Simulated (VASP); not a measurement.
Input of a VASP 6.6.1 run:

File INCAR:

```
SYSTEM = CsI
  ALGO = Normal
  DIPOL = 0.5 0.5 0.500
  EDIFF = 1E-7
  ENCUT = 520
  GGA = PE
  IDIPOL = 3
  ISIF = 2
  ISMEAR = 0
  LASPH = .TRUE.
  LCHARG = .TRUE.
  LDIPOL = .TRUE.
  LELF = .TRUE.
  LREAL = .FALSE.
  LVACPOTAV = .TRUE.
  LVHAR = .TRUE.
  LWAVE = .FALSE.
  NELM = 80
  PREC = Accurate
  SIGMA = 0.05
```

The input KPOINTS:

```
k-points
0
G
  5 5 1
  0 0 0
```

The input POSCAR:

```
CsI
1.0
    5.5226188687      0.0000000000      0.0000000000
    0.0000000000      5.5226188687      0.0000000000
    0.0000000000      0.0000000000     22.8101625040
Cs I
3 3
Direct
    0.5000000000      0.5000000000      0.3288008141
    0.0000000000      0.0000000000      0.5000000000
    0.5000000000      0.5000000000      0.6711991859
    0.0000000000      0.0000000000      0.3288008141
    0.5000000000      0.5000000000      0.5000000000
    0.0000000000      0.0000000000      0.6711991859
```

Potentials or basis: VASP PAW PBE potentials, release 64 (Cs_sv, I).

Run with:

```bash
$ cat potpaw_PBE.64/Cs_sv/POTCAR potpaw_PBE.64/I/POTCAR > POTCAR
$ mpirun -np 1 vasp_std > vasp.out
```

**Question.** Estimate the ionisation potential of the upper face.

**Answer.** 5.36 eV.

**Question.** Estimate the band gap on the k mesh.

**Answer.** 3.87 eV, direct.

Forces on the atoms (eV/Å):
```
Cs   0.000  0.000  0.031
Cs   0.000  0.000  0.000
Cs   0.000  0.000 -0.031
I    0.000  0.000 -0.032
I    0.000  0.000  0.000
I    0.000  0.000  0.032
```

Caveat: spin-orbit coupling is left out, which moves the levels of the heavy elements.

The VASP run behind this took 2.3 min of wall time on one MPI rank of Intel Xeon 6975P-C (Granite Rapids). The host was shared with other jobs.
